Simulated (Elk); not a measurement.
# Ti: interstitial charge against volume per atom

All results are calculated (Elk 11.2.3 patched). All-electron APW+lo DFT of a crystal at fixed atoms; charges and moments inside the muffin-tin spheres and between them, moments signed along the start.

Cell of the first row (space group P6/mmm, No. 191):
```
Ti
1.0
      4.4741     0.0000     0.0000
     -2.2371     3.8747     0.0000
      0.0000     0.0000     2.7685
Ti
3
Direct
  0.00000 0.00000 0.00000
  0.33333 0.66667 0.50000
  0.66667 0.33333 0.50000
```

Settings of every row: method all-electron APW+lo; functional PBE; relativity scalar; k mesh 8x8x12; filling fermi-dirac; smearing width 0.0544 eV; radius times cutoff 8; density cutoff 16 1/bohr; wave l max 10; potential l max 7; inner l max 3; radial mesh scale 2; empty states per atom 8; radial step 4; loop limit 120; point nuclei yes; added local orbitals none.

Atom:
```csv
element,start moment (sign of the seed field),sphere radius (Å)
Ti,0,1.2118
Ti,0,1.2118
Ti,0,1.2118
```

Limits: run without spin polarisation, so a magnetic state may lie lower; the cell comes from a prototype or a list of computed structures and needn't be the stable phase.

```csv
row,volume per atom (Å³),interstitial charge (electrons)
1,15.999,5.3450
2,16.339,5.4212
3,16.679,5.4930
4,16.85,5.5272
5,17.02,5.5605
6,17.19,5.5927
7,17.36,5.6241
8,17.701,5.6840
9,18.041,?
```

Question: what interstitial charge should row 9 give?

Worked fit of interstitial charge. Take t = volume per atom − 17, in Å³. The shown rows have t = -1.001, -0.661, -0.321, -0.15, 0.02, 0.19, 0.36, 0.701. Least squares give interstitial charge = 5.55673 + 0.193699 × t − 0.017629 × t² electrons; a straight line predicts inner rows, each left out in turn, worse (root mean square 0.0038 against 0.00022 electrons). The rows lie off it by -0.0002, 0.0002, 0.0003, -0.0001, -0.0001, -0.0002, -0.0001, 0.0001. The withheld row has t = 1.041, so the fit gives 5.55673 + 0.193699 × (1.041) − 0.017629 × (1.041)² = 5.7393 electrons.

The calculation gave 5.7403 electrons. The fit lies 0.0010 electrons (0.25 % of the column's range) below it; its largest miss of a shown row is 0.0003 electrons. This row lies beyond the range of the fit.

Run times: 9 timed runs behind this (inputs of 3 atoms) took 61 to 78 s of wall time each (median 64 s), on one thread of various Arm Neoverse and Intel Xeon processors. Launch command: `OMP_NUM_THREADS=1 elk`. The hosts were shared, so the times are rough.
